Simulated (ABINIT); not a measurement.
The system is BaSi2.

```
CELL_PARAMETERS angstrom
4.06203 0.00000 0.00000
-2.03101 3.51782 0.00000
0.00000 0.00000 5.40911
ATOMIC_POSITIONS crystal
Ba 0.00000 0.00000 0.00000
Si 0.33333 0.66667 0.43576
Si 0.66667 0.33333 0.56424
```

The cell is a database's computed one.

Base run:

```yaml
Program: ABINIT 10.8.3 (patched build)
Functional: rPW86PBE
Potentials_or_basis: JTH PAW PBE v2.0
Cutoff: 408 eV
k_mesh: 8 × 8 × 5
Occupations: fermi-dirac, width 0.05 eV
Spin: no spin polarisation
```

Its results: band gap on the k mesh none (metal or under the smearing width); pressure 2.4 GPa; largest force 0.133 eV/Å.

Q: The run is repeated on the same cell with these changes: functional from rPW86PBE to HCTH407. What comes out?

A: Band gap on the k mesh none (metal or under the smearing width); pressure 0.7 GPa; largest force 0.026 eV/Å.

Caveats: this set's barium file shifts pressures by 1.5 GPa and gaps by 0.1 eV against other sets; the PAW data sets were made with another functional, which shifts forces and pressure a little; spin-orbit coupling is left out, which moves the levels of the heavy elements.

Wall time of the runs with 3 atoms in the input: rPW86PBE band structure, 67 s on one thread of Intel Xeon 6975P-C (Granite Rapids); HCTH407 band structure, 89 s on one thread of Arm Neoverse V1. Launch command: `abinit run.abi > log 2>&1`. This isn't a like-for-like benchmark. The hosts were shared, so the times are rough.
